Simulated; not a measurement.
Theory: DFT PBE, scalar-relativistic, plane waves, PAW. Settings: cutoff 420 eV, Γ-centred meshes spaced at most about 0.3 Å⁻¹ (2π included), Gaussian smearing. No spin polarisation.

All energies are static (0 K, no zero-point motion).

Compare these two cells of KF, each relaxed at this level.

1. Space group Cmcm (No. 63), orthorhombic, a = 3.560 Å, b = 11.103 Å, c = 3.980 Å. K is surrounded by 5 F at 2.67–2.68 Å; F has 5 K at 2.67–2.68 Å.

2. Space group I4/mmm (No. 139), tetragonal, a = 3.743 Å, c = 16.709 Å. Around K lie 5 F at 2.65–2.68 Å; F has 5 K at 2.65–2.68 Å.

Question: Which would you expect to be lower, and how large is the difference?

Answer: Cell 1 is lower, by 7 meV/atom. Cell 1 has space group Cmcm (No. 63), 19.7 Å³/atom and a gap of 5.77 eV on its mesh; cell 2 has space group I4/mmm (No. 139), 29.3 Å³/atom and a gap of 4.67 eV. Both come from invented guesses. The lowest form computed isn't among them: it has the rock salt type, space group Fm-3m (No. 225), 19.9 Å³/atom, is reached from a cell as deposited in COD and lies 69 meV/atom below the best shown.

Kohn–Sham gaps at this level usually fall short of measured ones. Cells relaxed within their symmetry can be saddle points. Some types were kept out of the candidates beforehand, so the set may lack a known form.
